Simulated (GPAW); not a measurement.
# BaO (Fm-3m) in GPAW: single point with PBE

Aim: the single point of BaO with PBE.

Program: GPAW 26.7.0. These are calculated values, not measurements. Logs are shortened: lines on timing, memory, paths and dates and some standing lists are left out, and cuts for length are marked. The log counts tension as positive stress, the text compression.

**1. The crystal as given**

The structure is cubic, space group Fm-3m (No. 225). Conventional cell: a = 5.500 Å, b = 5.500 Å, c = 5.500 Å, α = 90.00°, β = 90.00°, γ = 90.00°. Ba (site symmetry m-3m) is surrounded by 6 O at 2.75 Å. Around O (site symmetry m-3m) lie 6 Ba at 2.75 Å.

**2. Single point, PBE**

The input, run.py:

```python
from ase.dft.bandgap import bandgap
from ase.io import write
from ase.spacegroup import crystal
from ase.units import GPa
from gpaw import GPAW, PW

# Ba 4a
# O 4b
atoms = crystal(['Ba', 'O'],
                basis=[[0.0, 0.0, 0.0],
                       [0.5, 0.0, 0.0]],
                spacegroup=225, setting=1,  # Fm-3m
                cellpar=[5.5, 5.5, 5.5, 90.0, 90.0, 90.0],
                primitive_cell=True)

calc = GPAW(mode=PW(600),
            xc='PBE',
            kpts={'size': (7, 7, 7), 'gamma': True},
            occupations={'name': 'fermi-dirac', 'width': 0.05},
            nbands=16,
            maxiter=120,
            txt='gpaw.txt')
atoms.calc = calc
energy = atoms.get_potential_energy()
forces = atoms.get_forces()
stress = atoms.get_stress()
calc.write('gs.gpw')
write('result.traj', atoms)
print(f'Energy: {energy:.6f} eV')
print('Forces (eV/A):')
print(forces.round(4))
print('Stress (GPa):', (stress / GPa).round(3))
print('Fermi level:', round(calc.get_fermi_level(), 4), 'eV')
print(f'Gap: {bandgap(calc)[0]:.4f} eV, direct: {bandgap(calc, direct=True)[0]:.4f} eV')
```

Potentials or basis: GPAW PAW data sets (gpaw-data 1.2.1), pw.

Launch:

```console
$ OMP_NUM_THREADS=1 python run.py
```

gpaw.txt:

```text
__  _  _
 | _ |_)|_||  |
 |__||  | ||/\| - 26.7.0

Input parameters:
  mode=PW(ecut=600.0),
  kpts=MonkhorstPack(size=(7, 7, 7), gamma=True),
  maxiter=120,
  nbands=16,
  occupations=Occupations(name='fermi-dirac', width=0.05),
  xc=XC(name='PBE')

Diagonalizing LCAO Hamiltonian
Converting LCAO to pw mode

                O

       Ba

Atoms  # Å, Bohr magnetons
|   | symbol |        x |        y |        z |    initial magnetic moments |
|---|--------|----------|----------|----------|-----------------------------|
| 0 |     Ba | 0.000000 | 0.000000 | 0.000000 | ( 0.0000,  0.0000,  0.0000) |
| 1 |      O | 2.750000 | 2.750000 | 2.750000 | ( 0.0000,  0.0000,  0.0000) |

Unit cell  # Å
| periodic |        x |        y |        z |  lengths |    angles |
|----------|----------|----------|----------|----------|-----------|
|      yes | 0.000000 | 2.750000 | 2.750000 | 3.889087 | 60.000000 |
|      yes | 2.750000 | 0.000000 | 2.750000 | 3.889087 | 60.000000 |
|      yes | 2.750000 | 2.750000 | 0.000000 | 3.889087 | 60.000000 |

Number of symmetries: 48
Symmetry operations  # r_c * U_cc + t_c -> r_c
|    | kind |            matrix            |
|----|------|------------------------------|
|  0 |  σ   |  1, 0, 0,  1, 0,-1,  1,-1, 0 |
|  1 |  C2  |  1, 0, 0,  1,-1, 0,  1, 0,-1 |
|  2 |  E   |  1, 0, 0,  0, 1, 0,  0, 0, 1 |
|  3 |  σ   |  1, 0, 0,  0, 0, 1,  0, 1, 0 |
|  4 |  C4  |  1, 0,-1,  1, 0, 0,  1,-1, 0 |
|  5 |  S6  |  1, 0,-1,  1,-1, 0,  1, 0, 0 |
|  6 |  σ   |  1, 0,-1,  0, 1,-1,  0, 0,-1 |
|  7 |  C3  |  1, 0,-1,  0, 0,-1,  0, 1,-1 |
|  8 |  S6  |  1,-1, 0,  1, 0, 0,  1, 0,-1 |
|  9 |  C4  |  1,-1, 0,  1, 0,-1,  1, 0, 0 |
| 10 |  C3  |  1,-1, 0,  0,-1, 1,  0,-1, 0 |
| 11 |  σ   |  1,-1, 0,  0,-1, 0,  0,-1, 1 |
| 12 |  σ   |  0, 1, 0,  1, 0, 0,  0, 0, 1 |
| 13 |  C4  |  0, 1, 0,  0, 1,-1, -1, 1, 0 |
| 14 |  C3  |  0, 1, 0,  0, 0, 1,  1, 0, 0 |
| 15 |  S6  |  0, 1, 0, -1, 1, 0,  0, 1,-1 |
| 16 |  C2  |  0, 1,-1,  1, 0,-1,  0, 0,-1 |
| 17 |  σ   |  0, 1,-1,  0, 1, 0, -1, 1, 0 |
| 18 |  S4  |  0, 1,-1,  0, 0,-1,  1, 0,-1 |
| 19 |  C4  |  0, 1,-1, -1, 1, 0,  0, 1, 0 |
| 20 |  C3  |  0, 0, 1,  1, 0, 0,  0, 1, 0 |
| 21 |  σ   |  0, 0, 1,  0, 1, 0,  1, 0, 0 |
| 22 |  S6  |  0, 0, 1,  0,-1, 1, -1, 0, 1 |
| 23 |  C4  |  0, 0, 1, -1, 0, 1,  0,-1, 1 |
| 24 |  S4  |  0, 0,-1,  1, 0,-1,  0, 1,-1 |
| 25 |  C3  |  0, 0,-1,  0, 1,-1,  1, 0,-1 |
| 26 |  C2  |  0, 0,-1,  0,-1, 0, -1, 0, 0 |
| 27 |  S6  |  0, 0,-1, -1, 0, 0,  0,-1, 0 |
| 28 |  S4  |  0,-1, 1,  1,-1, 0,  0,-1, 0 |
| 29 |  C4  |  0,-1, 1,  0, 0, 1, -1, 0, 1 |
| 30 |  C2  |  0,-1, 1,  0,-1, 0,  1,-1, 0 |
| 31 |  σ   |  0,-1, 1, -1, 0, 1,  0, 0, 1 |
| 32 |  C3  |  0,-1, 0,  1,-1, 0,  0,-1, 1 |
| 33 |  S6  |  0,-1, 0,  0, 0,-1, -1, 0, 0 |
| 34 |  S4  |  0,-1, 0,  0,-1, 1,  1,-1, 0 |
| 35 |  C2  |  0,-1, 0, -1, 0, 0,  0, 0,-1 |
| 36 |  C2  | -1, 1, 0,  0, 1, 0,  0, 1,-1 |
| 37 |  S6  | -1, 1, 0,  0, 1,-1,  0, 1, 0 |
| 38 |  S4  | -1, 1, 0, -1, 0, 1, -1, 0, 0 |
| 39 |  C3  | -1, 1, 0, -1, 0, 0, -1, 0, 1 |
| 40 |  S6  | -1, 0, 1,  0, 0, 1,  0,-1, 1 |
| 41 |  C2  | -1, 0, 1,  0,-1, 1,  0, 0, 1 |
| 42 |  C3  | -1, 0, 1, -1, 1, 0, -1, 0, 0 |
| 43 |  S4  | -1, 0, 1, -1, 0, 0, -1, 1, 0 |
| 44 |  C2  | -1, 0, 0,  0, 0,-1,  0,-1, 0 |
| 45 |  i   | -1, 0, 0,  0,-1, 0,  0, 0,-1 |
| 46 |  σ   | -1, 0, 0, -1, 1, 0, -1, 0, 1 |
| 47 |  C2  | -1, 0, 0, -1, 0, 1, -1, 1, 0 |

BZ-sampling:
  Number of BZ points: 343
  Number of IBZ points: 20

  Monkhorst-Pack size: [7, 7, 7]
  Monkhorst-Pack shift: [0, 0, 0]

K-points  # in reciprocal-cell coordinates
|     |                                coordinates |     weight |
|-----|--------------------------------------------|------------|
|   0 | (  0.00000000,   0.00000000,   0.00000000) | 0.00291545 |
|   1 | (  0.14285714,   0.14285714,   0.00000000) | 0.01749271 |
|   2 | (  0.14285714,   0.14285714,   0.14285714) | 0.02332362 |
|   3 | (  0.28571429,   0.14285714,   0.14285714) | 0.03498542 |
|   4 | (  0.28571429,   0.28571429,   0.00000000) | 0.01749271 |
|   5 | (  0.28571429,   0.28571429,   0.14285714) | 0.06997085 |
|   6 | (  0.28571429,   0.28571429,   0.28571429) | 0.02332362 |
|   7 | (  0.42857143,  -0.28571429,  -0.28571429) | 0.03498542 |
|   8 | (  0.42857143,   0.28571429,  -0.42857143) | 0.13994169 |
|   9 | (  0.42857143,   0.28571429,  -0.28571429) | 0.06997085 |
| ... |                                            |            |
|  19 | (  0.42857143,   0.42857143,   0.42857143) | 0.02332362 |

Plane wave coefficients: 1411
Cutoff: 600.0 eV

Spin-components: 1 (collinear spins)
Bands:           16
Projectors:      11
Spin-degeneracy: 2
Datatype:        complex128

Parallelization:
  kpt:    1
  domain: 1
  band:   1

Density:
  Valence electrons: 16.0
  Components: 1
  Grid points: [24 24 24]
  Charge: 0.0  # |e|

Potential:
  Grid points: [24 24 24]

species:
  Ba:
    name:    Barium
    Z:       56.0
    valence: 10
    core:    46
    charge:  0.0  # [|e|]
    compensation charges:
      type: gauss
      rc: 0.37  # [Å]
      lmax: 2
    cutoffs:
      filter: 2.06  # [Å]
      core: 2.33  # [Å]
    projectors
    | kind |    occ | energy [eV] | rcut [Å] |
    |------|--------|-------------|----------|
    |   5s |  2.000 |     -33.644 |    1.164 |
    |   6s |  2.000 |      -3.229 |    1.164 |
    |   5p |  6.000 |     -18.744 |    1.164 |
    |    p |        |       0.000 |    1.164 |
    |    d |        |       0.000 |    1.164 |
    |    d |        |      27.211 |    1.164 |

    Using partial waves for Ba as LCAO basis

  O:
    name:    Oxygen
    Z:       8.0
    valence: 6
    core:    2
    charge:  0.0  # [|e|]
    compensation charges:
      type: gauss
      rc: 0.21  # [Å]
      lmax: 2
    cutoffs:
      filter: 1.17  # [Å]
      core: 0.83  # [Å]
    projectors
    | kind |    occ | energy [eV] | rcut [Å] |
    |------|--------|-------------|----------|
    |   2s |  2.000 |     -23.961 |    0.688 |
    |   2p |  4.000 |      -9.029 |    0.598 |
    |    s |        |       3.251 |    0.688 |
    |    p |        |      18.182 |    0.598 |
    |    d |        |       0.000 |    0.619 |

    Using partial waves for O as LCAO basis

Reference energy: -223318.694812  # eV

eigensolver:
  PPCG
  Converge bands: occupied
  niter=2

density mixing:
  MSR1-Mixer
  Pratt-step length: 0.05
  Maximum mixing coefficient: 0.75
  Old densities: 10
  SVD Regularization: 0.005
  Good broyden scale: 1.0
  Trust region scale: 1.0
  Backstep threshold: 4.0
  History deletion threshold: 6.0
  Fourier metric: weight=20.0, sigma=0.015

occupation numbers:
  Fermi-Dirac:
    width: 0.0500  # eV

poisson solver:
  ecut: 4800.0  # eV

xc functional:
  name: PBE with 2 nearest neighbor stencil

convergence criteria:
- Maximum [total energy] change in last 3 cyles: 0.0005 eV / valence electron
- Maximum integral of absolute [dens]ity change: 0.0001 electrons / valence electron
- Maximum integral of absolute [eigenst]ate change: 4e-08 eV^2 / valence electron
maximum number of iterations: 120

SCF iterations
|iter     | |      energy | eigst |  dens |
|---------|-|-------------|-------|-------|
|iter:   1| |  -13.750328 | +0.30 |       |
|iter:   2| |  -13.174370 | -2.01 | -0.89 |
|iter:   3| |  -11.950505 | -1.32 | -0.95 |
|iter:   4| |  -11.912165 | -2.35 | -1.39 |
|iter:   5| |  -11.914227 | -3.11 | -1.62 |
|iter:   6| |  -11.913294c| -4.22 | -2.37 |
|iter:   7| |  -11.913484c| -4.68 | -2.78 |
|iter:   8| |  -11.913483c| -6.47 | -3.44 |
|iter:   9| |  -11.913484c| -7.28 | -4.08c|
|iter:  10| |  -11.913484c| -7.90c| -4.86c|

Converged in 10 steps
Energy contributions relative to reference atoms: (reference = -223318.694812)

Energy contributions:
  Kinetic:          16.066698
  Coulomb:         -13.161378
  Zero:              0.096915
  External:          0.000000
  Xc:              -14.915719
  Entropy:          -0.000000
  Spinorbit:         0.000000
  ----------------------------
  Free energy:     -11.913484
  Extrapolated:    -11.913484

dipole moment: (-33.283468, -33.283468, -33.283468)  # |e|*Ang

Fermi level: 8.343
Eigenvalues  # (at kpt = [0.000, 0.000, 0.000])
| band index |      eig [eV] | occ [0-2] |
|------------|---------------|-----------|
|          0 |       -18.489 |     2.000 |
|          1 |        -7.671 |     2.000 |
|          2 |        -2.991 |     2.000 |
|          3 |        -2.991 |     2.000 |
|          4 |        -2.991 |     2.000 |
|          5 |         6.953 |     2.000 |
|          6 |         6.953 |     2.000 |
|          7 |         6.953 |     2.000 |
|          8 |        11.041 |     0.000 |
|          9 |        12.069 |     0.000 |
|         10 |        12.069 |     0.000 |
|         11 |        12.069 |     0.000 |
|         12 |        14.388 |     0.000 |
|         13 |        14.388 |     0.000 |
|         14 |        17.079 |     0.000 |
|         15 |        26.002 |     0.000 |

Gap: 2.064 eV
Transition (v -> c):
  (s=0, k=15, n=7, [0.43, 0.43, -0.14]) -> (s=0, k=16, n=8, [0.43, 0.43, 0.00])
Direct/indirect transitions are different
Direct gap: 2.241 eV
Transition at: (s=0, k=16, n=7, [0.43, 0.43, 0.00])

Forces  # eV/Ang
|       x |        y |       z |
|---------|----------|---------|
| 0.00000 | -0.00000 | 0.00000 |  # Ba   0
| 0.00000 | -0.00000 | 0.00000 |  # O    1

Stress tensor  # eV/Ang^3
|         x |         y |         z |
|-----------|-----------|-----------|
| -0.013066 | -0.000000 | -0.000000 |
| -0.000000 | -0.013066 |  0.000000 |
| -0.000000 |  0.000000 | -0.013066 |

# Writing to gs.gpw (mode='')
```

Wall time 12 s (1 thread of Arm Neoverse V1, shared host); peak memory 0.14 GiB.

What came out:

```
Free energy            : -11.9135 eV
Pressure               : 2.1 GPa
Band gap on the k mesh : 2.06 eV, indirect (least direct gap 2.24 eV)
```

Caveat: the cutoff is short for stress and forces, so pressures can be off by a GPa or more; spin-orbit coupling is left out, which moves the levels of the heavy elements; an odd mesh through Γ misses points on the zone boundary, where band edges often lie.
